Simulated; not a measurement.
Computed with an electronic-structure code, not measured. Plane-wave DFT: an element X is put into a periodic supercell of the crystal below and the atoms relax. X is one of the candidates, and is told by the neutral defect's formation energy over the elements (uncorrected), its moments where the run had spin, and its relaxed neighbours, eight at most.

```
cell
1.0
     0.0000    2.7212    2.7212
     2.7212    0.0000    2.7212
     2.7212    2.7212    0.0000
Zn S
1 1
Direct
  0.0000 0.0000 0.0000
  0.2500 0.2500 0.2500
```

| quantity | value |
| --- | --- |
| host atoms in supercell | 54 |
| functional | PBE |
| wave cutoff | 420 eV |
| k mesh | 2, 2, 2 |
| k shift | 0, 0, 0 mesh steps |
| gaussian smearing | 0.02 eV |
| start displacement | 0 angstrom |
| electrons started on | no chosen atoms |
| candidate elements | Na, Al, Ca, Cu, Br, Y |
| found formation energy | -1.463 eV |
| found largest move from host sites | 0.249 angstrom |

```tsv
supercell vector	supercell times a (host cell vectors)	supercell times b (host cell vectors)	supercell times c (host cell vectors)
A	-3	0	3
B	0	-3	3
C	0	0	3
```

| change element | change kind | change place a (host cell vectors) | change place b (host cell vectors) | change place c (host cell vectors) |
| --- | --- | --- | --- | --- |
| X | on Zn | -1 | -2 | 4 |

```json
{"found neighbour element": "S", "found neighbour distance (angstrom)": "2.606"}
{"found neighbour element": "S", "found neighbour distance (angstrom)": "2.606"}
{"found neighbour element": "S", "found neighbour distance (angstrom)": "2.606"}
{"found neighbour element": "S", "found neighbour distance (angstrom)": "2.606"}
```

Problem. Which element is X?

Solution. Ca.

Caveats: the atoms kept the symmetry of the start, so a distorted state could lie lower; the supercell is small.

Run times: 4 timed runs behind this (inputs of 2 to 54 atoms) needed 0.85 to 91 s of wall time each, on 8 threads of Arm Neoverse V1. Of these: PBE cell relaxation (2 atoms), 1.8 s; PBE single point (54 atoms), 22 s; PBE relaxation (54 atoms), 91 s. Launch command: `dft run input.yaml --threads 8 --pin off --max-ram 16384MiB --backend cpu --events-out ev --progress --plain --runs-dir out`. The times give a sense of scale, and aren't a controlled comparison. The machines were shared with other jobs. The program was a development build.
